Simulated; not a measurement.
GaN: generalised stacking fault

These are results of DFT r2SCAN, scalar-relativistic, plane waves, PAW, not measurements. Cutoff 500 eV, Γ-centred 10×10×2 k-points, Gaussian smearing of 0.05 eV. No spin polarisation. Energies are free energies at this smearing, counted from the undisturbed cell; pressure is positive in compression.

The starting cell (as given, not relaxed at this level; it stands at -1.2 GPa; this zinc-blende form isn't the usual structure):

```xyz
12
Lattice="2.2535 -2.2535 0.0000 2.2535 0.0000 -2.2535 9.0140 9.0140 9.0140" Properties=species:S:1:pos:R:3 pbc="T T T"
Ga    3.5677   -0.9393   -0.9393
Ga    8.0747    8.0747    8.0747
Ga    3.5677    1.3142    1.3142
Ga    8.0747    3.5677    3.5677
Ga    3.5677    3.5677    3.5677
Ga    8.0747    5.8212    5.8212
N     6.9480    2.4410    2.4410
N     2.4410    2.4410    2.4410
N     6.9480    4.6945    4.6945
N    11.4550    6.9480    6.9480
N     6.9480    6.9480    6.9480
N     2.4410    0.1875    0.1875
```

The cut lies on the cell's a–b face, a (1 -1 1) plane (indices in the standard cell, whose axes needn't be the Cartesian ones shown) of area 8.80 Å², between layers 1.95 Å apart. Vector c is tilted by f times 1·a + 1·b (length 5.520 Å) with the atoms' Cartesian places fixed: one unrelaxed fault a cell.

| f | γ (mJ/m²) | shear traction, the slope of γ along the slip (GPa) | gap on the mesh (eV) |
| --- | --- | --- | --- |
| 0.0000 | 0 | 0.0 | 2.13 |
| 0.0833 | 405 | 18.3 | 1.96 |
| 0.1667 | 1657 | 34.0 | 1.65 |
| 0.2500 | 3195 | 28.2 | 1.30 |
| 0.3333 | 3881 | 0.0 | 1.13 |
| 0.4167 | 3368 | ? | ? |
| 0.5000 | ? | -13.3 | ? |
| 0.5833 | 2256 | -1.3 | 1.67 |
| 0.6667 | 2294 | 0.0 | 1.72 |
| 0.7500 | 2021 | -13.0 | 1.73 |
| 0.8333 | 1185 | ? | ? |
| 0.9167 | 336 | -14.0 | 2.02 |

Task: Give the withheld values.

Result: shear traction, the slope of γ along the slip (GPa) at f = 0.4167: -18.0; gap on the mesh (eV) at f = 0.4167: 1.27; γ (mJ/m²) at f = 0.5000: 2583; gap on the mesh (eV) at f = 0.5000: 1.52; shear traction, the slope of γ along the slip (GPa) at f = 0.8333: -20.9; gap on the mesh (eV) at f = 0.8333: 1.87.

Cost: 12 runs of about 23 core-minutes in all, on Arm Neoverse V1 (shared hosts).